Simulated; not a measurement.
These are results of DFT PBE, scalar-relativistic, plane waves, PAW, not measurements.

Structure of TiPd:

```
CELL_PARAMETERS angstrom
3.17577 0.00000 0.00000
0.00000 3.17577 0.00000
0.00000 0.00000 3.17577
ATOMIC_POSITIONS crystal
Ti 0.50000 0.50000 0.50000
Pd 0.00000 0.00000 0.00000
```

Plane waves to 420 eV, a k mesh through Γ of 14×14×14 on the computed 2-atom cell and Gaussian smearing (0.10 eV); no spin polarisation.

Levels along Γ–X–M–Γ–R–X | R–M, in eV from the Fermi level, sorted by energy at each point. Points in fractions of the primitive reciprocal vectors: Γ (0.000 0.000 0.000), X (0.000 0.500 0.000), M (0.500 0.500 0.000), R (0.500 0.500 0.500).
| point | k (1/Å, with 2π) | band 12 | band 13 | band 14 | band 15 | band 16 | band 17 | band 18 |
| --- | --- | --- | --- | --- | --- | --- | --- | --- |
| Γ | 0.000 | -3.03 | -3.03 | -3.03 | 0.44 | 0.44 | 2.10 | 2.10 |
| - | 0.141 | -3.05 | -3.05 | -3.01 | 0.38 | 0.46 | 1.98 | 1.98 |
| - | 0.283 | -3.09 | -3.09 | -2.96 | 0.22 | 0.51 | 1.67 | 1.67 |
| - | 0.424 | -3.15 | -3.15 | -2.89 | -0.01 | 0.54 | 1.28 | 1.28 |
| - | 0.565 | -3.22 | -3.22 | -2.80 | -0.30 | 0.47 | 0.91 | 0.91 |
| - | 0.707 | -3.28 | -3.28 | -2.72 | -0.57 | 0.18 | 0.61 | 0.61 |
| - | 0.848 | -3.32 | -3.32 | -2.66 | -0.78 | -0.30 | 0.42 | 0.42 |
| X | 0.989 | -3.33 | -3.33 | -2.64 | -0.86 | -0.57 | 0.36 | 0.36 |
| - | 1.131 | -3.37 | -2.96 | -2.74 | -0.75 | -0.64 | 0.46 | 0.48 |
| - | 1.272 | -3.46 | -2.98 | -2.47 | -0.78 | -0.47 | 0.66 | 0.78 |
| - | 1.413 | -3.60 | -3.28 | -1.90 | -0.90 | -0.09 | 0.86 | 1.17 |
| - | 1.554 | -3.55 | -3.20 | -1.23 | -0.97 | 0.31 | 0.96 | 1.55 |
| - | 1.696 | -3.77 | -2.61 | -0.96 | -0.52 | 0.63 | 0.88 | 1.86 |
| - | 1.837 | -3.91 | -2.13 | -0.85 | 0.14 | 0.64 | 0.83 | 2.07 |
| M | 1.978 | -3.96 | -1.95 | -0.74 | 0.47 | 0.47 | 0.86 | 2.14 |
| - | 2.178 | -3.85 | -2.27 | -1.10 | 0.18 | 0.53 | 0.81 | 1.96 |
| - | 2.378 | -3.57 | -2.94 | -2.11 | 0.00 | 0.56 | 0.57 | 1.52 |
| - | 2.578 | -3.61 | -3.21 | -3.05 | 0.07 | 0.35 | 0.53 | 1.09 |
| - | 2.778 | -3.40 | -3.30 | -2.95 | 0.16 | 0.49 | 0.59 | 0.97 |
| - | 2.978 | -3.21 | -3.17 | -2.90 | 0.23 | 0.46 | 1.24 | 1.29 |
| - | 3.178 | -3.08 | -3.06 | -2.98 | 0.37 | 0.44 | 1.83 | 1.85 |
| Γ | 3.377 | -3.03 | -3.03 | -3.03 | 0.44 | 0.44 | 2.10 | 2.10 |
| - | 3.622 | -3.10 | -3.10 | -2.96 | 0.40 | 0.40 | 1.60 | 1.97 |
| - | 3.867 | -3.30 | -3.30 | -2.94 | 0.36 | 0.36 | 0.86 | 1.64 |
| - | 4.112 | -3.59 | -3.59 | -3.29 | 0.42 | 0.42 | 1.03 | 1.25 |
| - | 4.357 | -3.53 | -3.53 | -3.35 | 0.22 | 0.22 | 1.27 | 1.27 |
| - | 4.601 | -3.00 | -3.00 | -2.52 | -0.39 | -0.39 | 1.73 | 1.73 |
| - | 4.846 | -2.44 | -2.44 | -1.88 | -1.09 | -1.09 | 2.15 | 2.15 |
| R | 5.091 | -1.91 | -1.91 | -1.69 | -1.69 | -1.69 | 2.31 | 2.31 |
| - | 5.291 | -2.45 | -2.25 | -1.58 | -1.49 | -1.13 | 2.15 | 2.25 |
| - | 5.491 | -3.02 | -2.82 | -1.36 | -1.30 | -0.54 | 1.74 | 2.10 |
| - | 5.691 | -3.49 | -3.42 | -1.29 | -1.14 | -0.09 | 1.15 | 1.94 |
| - | 5.890 | -3.84 | -3.61 | -1.55 | -0.98 | 0.19 | 0.50 | 1.83 |
| - | 6.090 | -3.71 | -3.23 | -2.10 | -0.83 | -0.14 | 0.32 | 1.63 |
| - | 6.290 | -3.45 | -2.83 | -2.76 | -0.68 | -0.65 | 0.35 | 0.76 |
| X | 6.490 | -3.33 | -3.33 | -2.64 | -0.86 | -0.57 | 0.36 | 0.36 |
| R | 6.490 | -1.91 | -1.91 | -1.69 | -1.69 | -1.69 | 2.31 | 2.31 |
| - | 6.631 | -2.39 | -1.91 | -1.63 | -1.63 | -1.33 | 2.21 | 2.31 |
| - | 6.772 | -3.03 | -1.92 | -1.45 | -1.45 | -1.03 | 1.95 | 2.30 |
| - | 6.914 | -3.66 | -1.93 | -1.15 | -1.15 | -0.86 | 1.62 | 2.29 |
| - | 7.055 | -4.13 | -1.94 | -0.78 | -0.75 | -0.75 | 1.31 | 2.27 |
| - | 7.197 | -4.04 | -1.95 | -0.74 | -0.28 | -0.28 | 1.06 | 2.26 |
| - | 7.338 | -3.98 | -1.95 | -0.74 | 0.21 | 0.21 | 0.91 | 2.25 |
| M | 7.479 | -3.96 | -1.95 | -0.74 | 0.47 | 0.47 | 0.86 | 2.14 |

Run time: a run of the PBE single point behind this (2 atoms in its input) took 22 s of wall time on one thread of Arm Neoverse V1. Command: `dft run input.yaml --threads 1 --pin off --max-ram 2560MiB --backend cpu --events-out ev --progress --plain --runs-dir out`. The host was shared, so the time is rough. The program was a development build.
